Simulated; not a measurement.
Crystal: Cd2SeS.

```
Cd Se S
1.0
     4.29765    0.00000    0.00000
    -2.14883    3.72188    0.00000
     0.00000    0.00000    7.00787
Cd Se S
2 1 1
Direct
  0.33333 0.66667 0.00964
  0.00000 0.00000 0.49023
  0.33333 0.66667 0.62575
  0.00000 0.00000 0.12238
```

The cell comes from a database or a generator and needn't be the stable form of this composition.

Program: an electronic-structure code. Alike in all runs: task band structure; potentials or basis all-electron LAPW, scalar-relativistic; no spin polarisation; cell as given; k mesh 7 × 7 × 4; cutoff (eV) 246; smearing fermi-dirac 0.05 eV; basis error allowed 0.002 eV/atom.

Order these runs on this cell by their band gap on the k mesh, lowest first.
A. level PBEsol
B. level r2SCAN
C. level LDA

C (0.41 eV), A (0.56 eV), B (1.15 eV).

Time and hardware: 3 timed runs behind this (inputs of 4 atoms) took 42 to 49 s of wall time each, on 2 threads of Arm Neoverse V2. The hosts were shared, and the program was a development build.
